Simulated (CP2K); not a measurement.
Input of a CP2K 2026.2 run:

File feo_bands.inp:

```
&GLOBAL
  PROJECT feo_bands
  RUN_TYPE ENERGY_FORCE
  PRINT_LEVEL LOW
&END GLOBAL
&FORCE_EVAL
  METHOD QS
  STRESS_TENSOR ANALYTICAL
  &DFT
    BASIS_SET_FILE_NAME BASIS_MOLOPT_UZH
    POTENTIAL_FILE_NAME GTH_POTENTIALS
    UKS T
    MULTIPLICITY 5
    &MGRID
      CUTOFF 600
      REL_CUTOFF 60
      NGRIDS 4
    &END MGRID
    &QS
      METHOD GPW
      EPS_DEFAULT 1.0E-10
    &END QS
    &KPOINTS
      SCHEME MONKHORST-PACK 11 11 11
      GAMMA_CENTERED T
      SYMMETRY T
      SYMMETRY_BACKEND SPGLIB
    &END KPOINTS
    &SCF
      SCF_GUESS ATOMIC
      EPS_SCF 1.0E-6
      MAX_SCF 150
      ADDED_MOS 13 17
      CHOLESKY OFF
      EPS_EIGVAL 1.0E-7
      &DIAGONALIZATION ON
        ALGORITHM STANDARD
      &END DIAGONALIZATION
      &MIXING ON
        METHOD PULAY_MIXING
        ALPHA 0.4
        BETA 1.5
        NBUFFER 6
      &END MIXING
      &SMEAR ON
        METHOD FERMI_DIRAC
        ELECTRONIC_TEMPERATURE 116.05
      &END SMEAR
    &END SCF
    &XC
      &XC_FUNCTIONAL
        &LDA_X
        &END LDA_X
        &LDA_C_PW
        &END LDA_C_PW
      &END XC_FUNCTIONAL
    &END XC
    &PRINT
      &KPOINTS ON
      &END KPOINTS
      &MULLIKEN ON
      &END MULLIKEN
      &MO ON
        ENERGIES T
        OCCUPATION_NUMBERS T
        &EACH
          QS_SCF 0
        &END EACH
        ADD_LAST NUMERIC
      &END MO
      &BAND_STRUCTURE
        FILE_NAME bands.bs
        ADDED_MOS 6
        &KPOINT_SET
          UNITS B_VECTOR
          NPOINTS 6
          SPECIAL_POINT GAMMA 0.00000000 0.00000000 0.00000000
          SPECIAL_POINT L 0.50000000 0.00000000 0.00000000
          SPECIAL_POINT B1 0.50000000 0.24741717 -0.24741717
        &END KPOINT_SET
        &KPOINT_SET
          UNITS B_VECTOR
          NPOINTS 6
          SPECIAL_POINT B 0.75258283 0.50000000 0.24741717
          SPECIAL_POINT Z 0.50000000 0.50000000 0.50000000
          SPECIAL_POINT GAMMA 0.00000000 0.00000000 0.00000000
          SPECIAL_POINT X 0.37370859 0.00000000 -0.37370859
        &END KPOINT_SET
        &KPOINT_SET
          UNITS B_VECTOR
          NPOINTS 6
          SPECIAL_POINT Q 0.62629141 0.37370859 0.00000000
          SPECIAL_POINT F 0.50000000 0.50000000 0.00000000
          SPECIAL_POINT P1 0.62629141 0.62629141 0.24741717
          SPECIAL_POINT Z 0.50000000 0.50000000 0.50000000
        &END KPOINT_SET
        &KPOINT_SET
          UNITS B_VECTOR
          NPOINTS 6
          SPECIAL_POINT L 0.50000000 0.00000000 0.00000000
          SPECIAL_POINT P 0.75258283 0.37370859 0.37370859
        &END KPOINT_SET
      &END BAND_STRUCTURE
    &END PRINT
  &END DFT
  &SUBSYS
    &CELL
      ABC 3.0698575869 3.0698575869 3.0698575869
      ALPHA_BETA_GAMMA 59.3069134317 59.3069134314 59.3069134312
      PERIODIC XYZ
    &END CELL
    &COORD
      SCALED
      Fe  0.0000000000 0.0000000000 0.0000000000
      O   0.5000000000 0.5000000000 0.5000000000
    &END COORD
    &KIND Fe
      BASIS_SET TZVP-MOLOPT-PBE-GTH-q16
      POTENTIAL GTH-PADE-q16
      MAGNETIZATION 3.0
    &END KIND
    &KIND O
      BASIS_SET TZVP-MOLOPT-PBE-GTH-q6
      POTENTIAL GTH-PADE-q6
    &END KIND
    &PRINT
      &ATOMIC_COORDINATES ON
      &END ATOMIC_COORDINATES
      &CELL ON
      &END CELL
    &END PRINT
  &END SUBSYS
  &PRINT
    &FORCES ON
    &END FORCES
    &STRESS_TENSOR ON
    &END STRESS_TENSOR
  &END PRINT
&END FORCE_EVAL
```

Potentials or basis: GTH_POTENTIALS Fe GTH-PADE-q16, O GTH-PADE-q6; TZVP-MOLOPT-PBE-GTH basis.

Launch:

```sh
$ OMP_NUM_THREADS=1 cp2k.psmp -i feo_bands.inp -o feo_bands.out
```

Problem. Estimate the pressure.

Solution. -16.1 GPa.

Problem. Estimate the Mulliken charges.

Solution. Fe +1.39; O -1.39 e.

Stress tensor (GPa, compression positive):
```
-16.48  -0.38  -0.27
 -0.38 -16.03  -0.15
 -0.27  -0.15 -15.92
```

Caveat: the basis of atomic orbitals isn't converged, which shifts pressures, moduli and gaps; a cell with one magnetic atom can't hold antiferromagnetic order, which such compounds often take.

The LDA band structure behind this (2 atoms in its input) took 2.6 min of wall time on one thread of Arm Neoverse V2. The host was shared with other jobs, which can slow a run.
